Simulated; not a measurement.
**ZrZn2: do energies and stresses tell the same story?**

Computed with an electronic-structure code, DFT r2SCAN, scalar-relativistic, plane waves, PAW.

Settings: cutoff 500 eV, Γ-centred mesh 8×8×8 on the computed 6-atom cell, Gaussian smearing of 0.10 eV; no spin polarisation.

Relaxed cell: Fd-3m, a = 7.343 Å, b = 7.343 Å, c = 7.343 Å, α = 90.00°, β = 90.00°, γ = 90.00°, 6 atoms in the primitive cell. Whether it is the stable form of this composition wasn't checked.

Energies at zero smearing and pressures from the stress tensor, at volumes with shape and atoms relaxed:
```json
{"V (Å³/atom)": "15.506", "E − E(first) (meV/atom)": "0.00", "P (GPa)": "7.95"}
{"V (Å³/atom)": "16.001", "E − E(first) (meV/atom)": "-17.56", "P (GPa)": "3.64"}
{"V (Å³/atom)": "16.496", "E − E(first) (meV/atom)": "-22.86", "P (GPa)": "-0.04"}
{"V (Å³/atom)": "16.991", "E − E(first) (meV/atom)": "-17.69", "P (GPa)": "-3.18"}
{"V (Å³/atom)": "17.486", "E − E(first) (meV/atom)": "-3.57", "P (GPa)": "-5.86"}
```

Q: Check P = −dE/dV between neighbouring volumes, and get the bulk modulus from the pressures alone.

A: With 1 eV/Å³ = 160.2 GPa:
| middle V (Å³/atom) | −ΔE/ΔV (GPa) | mean P (GPa) |
| --- | --- | --- |
| 15.754 | 5.684 | 5.793 |
| 16.248 | 1.715 | 1.802 |
| 16.743 | -1.673 | -1.606 |
| 17.238 | -4.571 | -4.517 |

The two differ by 0.11 GPa at most. The mean of two end pressures misses the average over a step by about ΔV² P″/12, up to 0.06 GPa here; with that taken off 0.05 GPa remains. The stress is the derivative of the free energy, not of the energy at zero smearing, and with free energies 0.00 GPa remains. Around V = 16.496 Å³/atom, the two neighbours give B = −V ΔP/ΔV = 16.496 × 6.82 / 0.990 = 113.6 GPa, against B0 = 113.0 GPa from the Birch–Murnaghan fit of the energies.

Wall times with 6 atoms in the input, where recorded: r2SCAN single point (5 runs), 18 to 80 s each; r2SCAN cell relaxation, 71 s. They ran on one thread (processor not recorded). This isn't a like-for-like benchmark. The program was a development build.
